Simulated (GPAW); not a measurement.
# Sn (Fd-3m) in GPAW: a series of runs

Aim: see how the results for Sn move with the level of theory and the settings. Levels: BLYP+D4, r2SCAN, WC, AM05, revTPSS. Tasks: equation of state, band structure.

All numbers are computed with GPAW 26.7.0; they aren't measurements. Logs are shortened: lines on timing, memory, paths and dates and some standing lists are left out, and cuts for length are marked. The log counts tension as positive stress, the text compression.

### 1 The crystal as given

Symmetry: Fd-3m, No. 227, cubic system. The conventional cell has a = 6.467 Å, b = 6.467 Å, c = 6.467 Å, α = 90.00°, β = 90.00°, γ = 90.00°. Sn (site symmetry -43m) has 4 Sn at 2.80 Å as nearest neighbours.

This isn't the form of Sn at room conditions, which is tetragonal (white tin).

### 2 Equation of state, BLYP+D4

Contents of run.py:

```python
from ase.calculators.mixing import SumCalculator
from ase.eos import EquationOfState
from ase.io import Trajectory, read
from ase.units import GPa
from dftd4.ase import DFTD4
from gpaw import GPAW, PW, setup_paths

setup_paths.insert(0, '.')

atoms = read('Sn.cif')

traj = Trajectory('eos.traj', 'w')
volumes, energies = [], []
for x in [0.94, 0.96, 0.98, 1.0, 1.02, 1.04, 1.06]:
    a = atoms.copy()
    a.set_cell(atoms.cell * x**(1 / 3), scale_atoms=True)
    calc = GPAW(mode=PW(600),
                xc='BLYP',
                kpts={'size': (6, 6, 6), 'gamma': True},
                occupations={'name': 'fermi-dirac', 'width': 0.05},
                nbands=24,
                convergence={'density': 1e-05, 'energy': 1e-05},
                eigensolver='davidson',
                maxiter=150,
                txt=f'eos-{x:.2f}.txt')
    a.calc = SumCalculator([calc, DFTD4(method='blyp')])
    energies.append(a.get_potential_energy())
    volumes.append(a.get_volume())
    p = -a.get_stress()[:3].mean() / GPa
    calc.write(f'eos-{x:.2f}.gpw')
    traj.write(a)
    print(f'{x:.2f} {volumes[-1]:10.4f} A^3 {energies[-1]:14.6f} eV {p:9.3f} GPa', flush=True)

v0, e0, B = EquationOfState(volumes, energies, eos='birchmurnaghan').fit()
print(f'V0 = {v0:.4f} A^3, E0 = {e0:.6f} eV, B0 = {B / GPa:.2f} GPa')
```

Contents of Sn.cif:

```cif
data_Sn
_cell_length_a 4.57263724
_cell_length_b 4.57263724
_cell_length_c 4.57263724
_cell_angle_alpha 60.00000000
_cell_angle_beta 60.00000000
_cell_angle_gamma 60.00000000
_space_group_name_H-M_alt 'P1'
_space_group_name_Hall 'P 1'
_space_group_IT_number 1
loop_
_space_group_symop_operation_xyz
'x,y,z'
loop_
_atom_site_label
_atom_site_type_symbol
_atom_site_symmetry_multiplicity
_atom_site_Wyckoff_symbol
_atom_site_fract_x
_atom_site_fract_y
_atom_site_fract_z
_atom_site_occupancy
Sn1 Sn 1 a 0.7500000000 0.7500000000 0.7500000000 1
Sn2 Sn 1 a 0.5000000000 0.5000000000 0.5000000000 1
```

Potentials or basis: PAW data sets generated in the run's folder for this functional, pw.

The run is started by

```bash
gpaw-setup -f BLYP Sn
OMP_NUM_THREADS=1 python run.py
```

What it wrote:

```text
__  _  _
 | _ |_)|_||  |
 |__||  | ||/\| - 26.7.0

Input parameters:
  mode=PW(ecut=600.0),
  convergence={'density': 1e-05, 'energy': 1e-05},
  eigensolver=Davidson(niter=2),
  kpts=MonkhorstPack(size=(6, 6, 6), gamma=True),
  maxiter=150,
  nbands=24,
  occupations=Occupations(name='fermi-dirac', width=0.05),
  xc=XC(name='BLYP')

Diagonalizing LCAO Hamiltonian
Converting LCAO to pw mode

             Sn
       Sn

Atoms  # Å, Bohr magnetons
|   | symbol |        x |        y |        z |    initial magnetic moments |
|---|--------|----------|----------|----------|-----------------------------|
| 0 |     Sn | 6.766256 | 3.906500 | 2.762312 | ( 0.0000,  0.0000,  0.0000) |
| 1 |     Sn | 4.510837 | 2.604333 | 1.841542 | ( 0.0000,  0.0000,  0.0000) |

Unit cell  # Å
| periodic |        x |        y |        z |  lengths |    angles |
|----------|----------|----------|----------|----------|-----------|
|      yes | 4.510837 | 0.000000 | 0.000000 | 4.510837 | 60.000000 |
|      yes | 2.255419 | 3.906500 | 0.000000 | 4.510837 | 60.000000 |
|      yes | 2.255419 | 1.302167 | 3.683083 | 4.510837 | 60.000000 |

Number of symmetries: 24
Symmetry operations  # r_c * U_cc + t_c -> r_c
|    | kind |            matrix            |
|----|------|------------------------------|
|  0 |  E   |  1, 0, 0,  0, 1, 0,  0, 0, 1 |
|  1 |  σ   |  1, 0, 0,  0, 0, 1,  0, 1, 0 |
|  2 |  σ   |  1, 0,-1,  0, 1,-1,  0, 0,-1 |
|  3 |  C3  |  1, 0,-1,  0, 0,-1,  0, 1,-1 |
|  4 |  C3  |  1,-1, 0,  0,-1, 1,  0,-1, 0 |
|  5 |  σ   |  1,-1, 0,  0,-1, 0,  0,-1, 1 |
|  6 |  σ   |  0, 1, 0,  1, 0, 0,  0, 0, 1 |
|  7 |  C3  |  0, 1, 0,  0, 0, 1,  1, 0, 0 |
|  8 |  C2  |  0, 1,-1,  1, 0,-1,  0, 0,-1 |
|  9 |  S4  |  0, 1,-1,  0, 0,-1,  1, 0,-1 |
| 10 |  C3  |  0, 0, 1,  1, 0, 0,  0, 1, 0 |
| 11 |  σ   |  0, 0, 1,  0, 1, 0,  1, 0, 0 |
| 12 |  S4  |  0, 0,-1,  1, 0,-1,  0, 1,-1 |
| 13 |  C3  |  0, 0,-1,  0, 1,-1,  1, 0,-1 |
| 14 |  S4  |  0,-1, 1,  1,-1, 0,  0,-1, 0 |
| 15 |  C2  |  0,-1, 1,  0,-1, 0,  1,-1, 0 |
| 16 |  C3  |  0,-1, 0,  1,-1, 0,  0,-1, 1 |
| 17 |  S4  |  0,-1, 0,  0,-1, 1,  1,-1, 0 |
| 18 |  S4  | -1, 1, 0, -1, 0, 1, -1, 0, 0 |
| 19 |  C3  | -1, 1, 0, -1, 0, 0, -1, 0, 1 |
| 20 |  C3  | -1, 0, 1, -1, 1, 0, -1, 0, 0 |
| 21 |  S4  | -1, 0, 1, -1, 0, 0, -1, 1, 0 |
| 22 |  σ   | -1, 0, 0, -1, 1, 0, -1, 0, 1 |
| 23 |  C2  | -1, 0, 0, -1, 0, 1, -1, 1, 0 |

BZ-sampling:
  Number of BZ points: 216
  Number of IBZ points: 16

  Monkhorst-Pack size: [6, 6, 6]
  Monkhorst-Pack shift: [0.08333333333333333, 0.08333333333333333, 0.08333333333333333]

K-points  # in reciprocal-cell coordinates
|     |                                coordinates |     weight |
|-----|--------------------------------------------|------------|
|   0 | (  0.00000000,   0.00000000,   0.00000000) | 0.00462963 |
|   1 | (  0.16666667,   0.16666667,   0.00000000) | 0.02777778 |
|   2 | (  0.16666667,   0.16666667,   0.16666667) | 0.03703704 |
|   3 | (  0.33333333,   0.16666667,   0.16666667) | 0.05555556 |
|   4 | (  0.33333333,   0.33333333,  -0.33333333) | 0.05555556 |
|   5 | (  0.33333333,   0.33333333,   0.00000000) | 0.02777778 |
|   6 | (  0.33333333,   0.33333333,   0.16666667) | 0.11111111 |
|   7 | (  0.33333333,   0.33333333,   0.33333333) | 0.03703704 |
|   8 | (  0.50000000,   0.33333333,  -0.33333333) | 0.11111111 |
|   9 | (  0.50000000,   0.33333333,  -0.16666667) | 0.05555556 |
| ... |                                            |            |
|  15 | (  0.50000000,   0.50000000,   0.50000000) | 0.01851852 |

Plane wave coefficients: 2200
Cutoff: 600.0 eV

Spin-components: 1 (collinear spins)
Bands:           24
Projectors:      12
Spin-degeneracy: 2
Datatype:        complex128

Parallelization:
  kpt:    1
  domain: 1
  band:   1

Density:
  Valence electrons: 28.0
  Components: 1
  Grid points: [27 27 27]
  Charge: 0.0  # |e|

Potential:
  Grid points: [27 27 27]

species:
  Sn:
    name:    Tin
    Z:       50.0
    valence: 14
    core:    36
    charge:  0.0  # [|e|]
    compensation charges:
      type: gauss
      rc: 0.38  # [Å]
      lmax: 2
    cutoffs:
      filter: 2.23  # [Å]
      core: 2.35  # [Å]
    projectors
    | kind |    occ | energy [eV] | rcut [Å] |
    |------|--------|-------------|----------|
    |   5s |  2.000 |     -10.458 |    1.201 |
    |   5p |  2.000 |      -3.591 |    1.270 |
    |   4d | 10.000 |     -25.617 |    1.185 |
    |    s |        |      16.754 |    1.201 |
    |    p |        |      23.621 |    1.270 |
    |    d |        |       1.594 |    1.185 |

    Using partial waves for Sn as LCAO basis

Reference energy: -336055.577488  # eV

eigensolver:
  Davidson
  Converge bands: occupied
  niter=2

density mixing:
  MSR1-Mixer
  Pratt-step length: 0.05
  Maximum mixing coefficient: 0.75
  Old densities: 10
  SVD Regularization: 0.005
  Good broyden scale: 1.0
  Trust region scale: 1.0
  Backstep threshold: 4.0
  History deletion threshold: 6.0
  Fourier metric: weight=20.0, sigma=0.015

occupation numbers:
  Fermi-Dirac:
    width: 0.0500  # eV

poisson solver:
  ecut: 4800.0  # eV

xc functional:
  name: BLYP with 2 nearest neighbor stencil

convergence criteria:
- Maximum integral of absolute [dens]ity change: 1e-05 electrons / valence electron
- Maximum [total energy] change in last 3 cyles: 1e-05 eV / valence electron
- Maximum integral of absolute [eigenst]ate change: 4e-08 eV^2 / valence electron
maximum number of iterations: 150

SCF iterations
|iter     | |      energy | eigst |  dens |
|---------|-|-------------|-------|-------|
|iter:   1| |   -6.596722 | +0.10 |       |
|iter:   2| |   -6.607741 | -1.40 | -1.42 |
|iter:   3| |   -6.550293 | -1.92 | -1.44 |
|iter:   4| |   -6.545944 | -3.29 | -2.05 |
|iter:   5| |   -6.546909 | -4.09 | -2.49 |
|iter:   6| |   -6.547112 | -4.37 | -2.96 |
|iter:   7| |   -6.547118c| -5.19 | -4.21 |
|iter:   8| |   -6.547121c| -5.84 | -4.55 |
|iter:   9| |   -6.547121c| -6.72 | -5.11c|
|iter:  10| |   -6.547121c| -7.33 | -5.36c|
|iter:  11| |   -6.547121c| -8.53c| -6.36c|

Converged in 11 steps
Energy contributions relative to reference atoms: (reference = -336055.577488)

Energy contributions:
  Kinetic:          19.313920
  Coulomb:         -17.105998
  Zero:              0.100226
  External:          0.000000
  Xc:               -8.854184
  Entropy:          -0.002171
  Spinorbit:         0.000000
  ----------------------------
  Free energy:      -6.548207
  Extrapolated:     -6.547121

dipole moment: (6.329515, 3.654347, 2.584014)  # |e|*Ang

Fermi level: 5.940
Eigenvalues  # (at kpt = [0.000, 0.000, 0.000])
| band index |      eig [eV] | occ [0-2] |
|------------|---------------|-----------|
|          0 |       -15.864 |     2.000 |
|        ... |               |           |
|          4 |       -15.795 |     2.000 |
|          5 |       -15.441 |     2.000 |
|          6 |       -15.441 |     2.000 |
|          7 |       -15.441 |     2.000 |
|          8 |       -15.424 |     2.000 |
|          9 |       -15.424 |     2.000 |
[... 8 lines left out ...]
|         18 |        11.237 |     0.000 |
|         19 |        14.139 |     0.000 |
|        ... |               |           |
|         23 |        14.473 |     0.000 |

No gap
No difference between direct/indirect transitions

Stress tensor  # eV/Ang^3
|         x |         y |         z |
|-----------|-----------|-----------|
| -0.054228 |  0.000000 |  0.000000 |
|  0.000000 | -0.054228 |  0.000000 |
|  0.000000 |  0.000000 | -0.054228 |

# Writing to eos-0.96.gpw (mode='')
```

Run time: 97 s. Hardware: 1 thread of Arm Neoverse V2, shared host; peak memory 0.3 GiB.

Results:

```yaml
Equilibrium_volume: "36.05 Å³/atom (rough: see the caveat)"
Bulk_modulus: 37 GPa (rough)
```

Energy against volume, from the lowest point:
```tsv
volume (Å³/atom)	energy (meV/atom)
31.775	74.80
32.451	50.78
33.127	32.10
33.803	18.16
34.479	8.43
35.155	2.54
35.831	0.00
```

Caveat: the minimum lies near or beyond the end of the volumes run.

(Part 1 of 2 ends here.)
